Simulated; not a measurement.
**Li under changes of volume**

One of the cells (21.609 Å³/atom); the others are scaled copies at fixed shape and fractional positions:

```
CELL_PARAMETERS angstrom
-1.75465 1.75465 1.75465
1.75465 -1.75465 1.75465
1.75465 1.75465 -1.75465
ATOMIC_POSITIONS crystal
Li 0.00000 0.00000 0.00000
```

- Program: an electronic-structure code
- Functional: r2SCAN
- Potentials or basis: all-electron LAPW, scalar-relativistic
- Cutoff: 67 eV (chosen from the basis error)
- Basis error allowed: 0.001 eV/atom
- k mesh: 11 × 11 × 11
- Occupations: fermi-dirac, width 0.05 eV
- Spin: no spin polarisation

| volume (Å³/atom) | energy over the lowest point (meV/atom) | pressure (GPa) |
| --- | --- | --- |
| 20.312 | ? | ? |
| 20.744 | 0.09 | 0.2 |
| 21.177 | 0.00 | -0.1 |
| 21.609 | 0.63 | -0.3 |
| 22.041 | 1.90 | -0.6 |
| 22.473 | 3.75 | -0.8 |
| 22.905 | 6.10 | -1.0 |

Problem. What does the run at 20.312 Å³/atom give?

Solution. Energy over the lowest point 0.91 meV/atom; pressure 0.5 GPa.

Worked out: A Birch-Murnaghan fit of order 3 (a polynomial in V^(-2/3)) to the other rows has its minimum at 21.01 Å³/atom with B0 = V·E''(V) = 13.6 GPa and B' = 4.7. It gives 0.99 meV/atom at 20.312 Å³/atom, against the run's 0.91, and -dE/dV = 0.5 GPa, against 0.5.

Energies are extrapolated to zero smearing.

Cost: 7 timed runs behind this (r2SCAN single point) took 1 to 1.3 s of wall time each (median 1.2 s), on one thread of Arm Neoverse V1. Launch command: `dft run input.yaml --threads 1 --pin off --max-ram 3072MiB --backend cpu --events-out ev --progress --plain --runs-dir out`. The hosts were shared, and the program was a development build.
